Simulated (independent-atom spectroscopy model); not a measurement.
**Ti₂CdC: calculated X-ray and electron spectroscopy data**

Density 6.114 g/cm³ (from a DFT-relaxed cell); formula mass 220 g/mol; mass fractions Ti 43.5 %, Cd 51.0 %, C 5.5 %.

**X-ray fluorescence.** Calculated with the Sherman equation for a thick sample under monochromatic light: primary fluorescence only, ideal detector. Only a fixed set of main lines is modelled (Kα, Kβ; from Sc Lℓ, Lη, Lα, Lβ1-4,6,15, Lγ1-3; from Gd Mα and Mβ, which are rough), and Siegbahn partners within 80 eV are merged at their weighted mean. Lines under 1 keV or 0.3 % are left out.

Conditions: 22.163 keV photons, incidence 45°, take-off 45° from the surface.

```
energy (keV)  assignment  relative intensity  depth (μm)
       2.767       Cd Lℓ                0.78         2.2
       3.133    Cd Lα1,2                28.4         2.9
       3.317      Cd Lβ1                12.5         3.4
       3.389    Cd Lβ3,4                 8.3         3.6
       3.528   Cd Lβ2,15                 3.8         4.0
       3.718      Cd Lγ1                0.71         1.9
       3.951    Cd Lγ2,3                0.71         1.7
       4.509    Ti Kα1,2               100.0         2.0
       4.932    Ti Kβ1,3                16.2         2.5
```

The depth is the 1/e sampling depth of each line in this geometry.

**Electron mean free paths.** Computed with TPP-2M (inelastic) and free-atom Dirac partial waves (elastic, transport); the effective attenuation length for overlayers is L = λ(1 − 0.738 ω) with albedo ω = λ/(λ + λ_tr). The TPP-2M gap parameter is set to 0, which shortens the paths if the solid is an insulator. Both formulas are extrapolated above 2 keV.

TPP-2M valence count per formula unit: 24; free-electron plasmon energy 23.5 eV.

| energy (eV) | inelastic λ (nm) | elastic (nm) | transport (nm) | albedo | attenuation length (nm) |
| --- | --- | --- | --- | --- | --- |
| 200 | 0.638 | 0.352 | 1.03 | 0.383 | 0.458 |
| 638 | 1.33 | 0.662 | 3.24 | 0.290 | 1.04 |
| 700 | 1.42 | 0.697 | 3.60 | 0.282 | 1.12 |
| 1000 | 1.85 | 0.855 | 5.60 | 0.248 | 1.51 |
| 1200 | 2.12 | 0.953 | 7.12 | 0.230 | 1.76 |
| 2000 | 3.16 | 1.30 | 14.2 | 0.182 | 2.74 |
| 5000 | 6.66 | 2.37 | 54.2 | 0.109 | 6.12 |
| 5670 | 7.39 | 2.59 | 66.0 | 0.101 | 6.84 |

**X-ray optical constants.** With n = 1 − δ + iβ, δ and β are computed by summing Henke factors over the formula unit; they are rough near edges. The attenuation length counts photoabsorption alone, and no critical angle is given where β exceeds 0.3 δ.

```tsv
hν (eV)	δ	β	attenuation length (μm)	critical angle (°)
78.2	7.649e-02	4.070e-02	0.0310	–
128	3.273e-02	7.789e-03	0.0990	14.7
159	1.986e-02	4.291e-03	0.145	11.4
277	5.875e-03	1.510e-03	0.236	6.21
392.4	2.431e-03	8.463e-04	0.297	–
1120	8.260e-04	2.651e-04	0.332	–
1486.7	4.796e-04	1.009e-04	0.658	1.77
6403.8	2.731e-05	3.495e-06	4.41	0.423
17479.3	3.689e-06	8.029e-08	70.3	0.156
22162.9	2.276e-06	3.227e-08	138	0.122
```

The total electron density is 1.64 per Å³.

**Photoelectron survey.** Simulated survey. Each area is atoms × Dirac-Hartree-Slater cross section × dipole angular factor (unpolarised light) × TPP-2M mean free path, with flat transmission and tabulated elemental binding energies, so there are no chemical shifts. The TPP-2M gap parameter is set to 0, which shortens the paths if the solid is an insulator. Listed are full shells bound by more than 14 eV, with kinetic energy above 150 eV and area above 1 % of the strongest (a doublet is listed only if both partners pass the cuts on binding and kinetic energy, and then whole if its stronger partner passes 1 %); Auger lines and the 2s levels of N, O and F are left out, and shallow levels are bands in real solids.

Conditions: photon energy 1486.7 eV, 54.7° between source and analyser.

| binding energy (eV) | assignment | relative intensity |
| --- | --- | --- |
| 32.6 | Ti 3p | 17.1 |
| 58.7 | Ti 3s | 9.9 |
| 63.9 | Cd 4p | 23.5 |
| 109.8 | Cd 4s | 7.1 |
| 284.2 | C 1s | 9.1 |
| 405.2 | Cd 3d5/2 | 100.0 |
| 411.9 | Cd 3d3/2 | 68.8 |
| 453.8 | Ti 2p3/2 | 83.5 |
| 460.2 | Ti 2p1/2 | 42.9 |
| 560.9 | Ti 2s | 49.5 |
| 618.4 | Cd 3p3/2 | 62.1 |
| 652.6 | Cd 3p1/2 | 29.9 |
| 772.0 | Cd 3s | 19.6 |
